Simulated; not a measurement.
Write a Python script for the program through its Python package that makes an equation of state with a fit of CsGeCl₃, space group R3m. Settings (first run): r2SCAN, PAW, cutoff 500 eV, 4×4×4 k-points, fixed occupations.

```yaml
crystal:
  lattice:
    - [3.84682, 2.22096, 3.17830]
    - [-3.84682, 2.22096, 3.17830]
    - [0.00000, -4.44192, 3.17830]
  atoms:
    - { symbol: Cs, position: [0.99840, 0.99840, 0.99840] }
    - { symbol: Ge, position: [0.51553, 0.51553, 0.51553] }
    - { symbol: Cl, position: [0.49671, 0.49671, 0.94864] }
    - { symbol: Cl, position: [0.49671, 0.94864, 0.49671] }
    - { symbol: Cl, position: [0.94864, 0.49671, 0.49671] }
```

`csgecl3.py`
```python
# -*- coding: utf-8 -*-
import dft as az
import numpy as np

VECTORS = np.array([
    [3.84682, 2.22096, 3.1783],
    [-3.84682, 2.22096, 3.1783],
    [0.0, -4.44192, 3.1783],
])
SITES = [
    ("Cs", (0.9984, 0.9984, 0.9984)),
    ("Ge", (0.51553, 0.51553, 0.51553)),
    ("Cl", (0.49671, 0.49671, 0.94864)),
    ("Cl", (0.49671, 0.94864, 0.49671)),
    ("Cl", (0.94864, 0.49671, 0.49671)),
]


def make_crystal(cell):
    crystal = az.Crystal(lattice=az.Lattice.of(cell))
    for symbol, position in SITES:
        crystal = crystal.atom(symbol, position)
    return crystal

volumes, energies, pressures = [], [], []
for scale in np.linspace(0.94, 1.06, 7):
    cell = VECTORS * scale ** (1 / 3)
    model = make_crystal(cell).calculation()
    model = model.functional("r2scan")
    model = model.pseudopotentials("paw").basis(500)
    model = model.occupations(az.OccupationsMethod.FIXED)
    model = model.mixing("anderson", ndim=4, beta=0.2).scf(max_iterations=200)
    model = model.kpoints(4, 4, 4)
    model = model.stress()
    summary = model.run().report
    volumes.append(abs(np.linalg.det(cell)) / len(SITES))
    energies.append(summary["free_energy_ev"] / len(SITES))
    pressures.append(np.trace(summary["stress_gpa"]) / 3)
    print(f"V = {volumes[-1]:8.4f} A^3/atom  F = {energies[-1]:.5f} eV/atom  P = {pressures[-1]:8.3f} GPa")

x = np.array(volumes) ** (-2 / 3)
poly = np.polynomial.Polynomial.fit(x, energies, 3).convert()
roots = poly.deriv().roots()
x0 = min((r.real for r in roots if abs(r.imag) < 1e-9 and poly.deriv(2)(r.real) > 0), key=lambda r: abs(r - x.mean()))
v0 = x0 ** -1.5
b0 = 4 / 9 * poly.deriv(2)(x0) * v0 ** (-7 / 3) * 160.21766
b1 = 4 + 2 / 3 * x0 * poly.deriv(3)(x0) / poly.deriv(2)(x0)
print(f"V0 = {v0:.4f} A^3/atom, B0 = {b0:.1f} GPa, dB/dP = {b1:.2f}")
```

```console
$ python csgecl3.py
DeckWarning: crystal.lattice, of which some number shows no typed digit to judge by, misses the space group found at crystal.symmetry.tolerance 1.0e-5 by more than rounding, which is why this is a warning: the operation that it misses by the most changes a squared length by the fraction 2.00e-6, and from 1e-6 on that [...]
V =  30.6300 A^3/atom  F = -2649.39968 eV/atom  P =    1.848 GPa
V =  31.2817 A^3/atom  F = -2649.40582 eV/atom  P =    1.184 GPa
V =  31.9334 A^3/atom  F = -2649.40941 eV/atom  P =    0.588 GPa
V =  32.5851 A^3/atom  F = -2649.41069 eV/atom  P =    0.053 GPa
V =  33.2368 A^3/atom  F = -2649.40991 eV/atom  P =   -0.428 GPa
V =  33.8885 A^3/atom  F = -2649.40727 eV/atom  P =   -0.861 GPa
V =  34.5402 A^3/atom  F = -2649.40297 eV/atom  P =   -1.249 GPa
V0 = 32.6532 A^3/atom, B0 = 25.1 GPa, dB/dP = 4.38
```
(Warnings from the package without file and line, shortened, repeats left out.)

A third-order Birch-Murnaghan fit through the 7 points has its minimum at 32.65 Å³ an atom, 0.2 % above the typed cell, with a bulk modulus of 25 GPa and dB/dP = 4.4. From that minimum the energy rises by 11.0 meV an atom on the compressed side and 7.7 meV on the expanded side.

What to keep in mind:
- The settings weren't tested for convergence.
- Shape and fractional positions are held along the curve, so the bulk modulus is an upper value where they are free to relax, by a factor of two or more in layered or hydrogen-bonded cells.
- Pressure is positive in compression.
- The structure comes from a database of computed cells and needn't be a stable or known phase.
- It ran for 98 s on 1 thread of Arm Neoverse V2, on a shared host, peak memory 0.82 GiB.
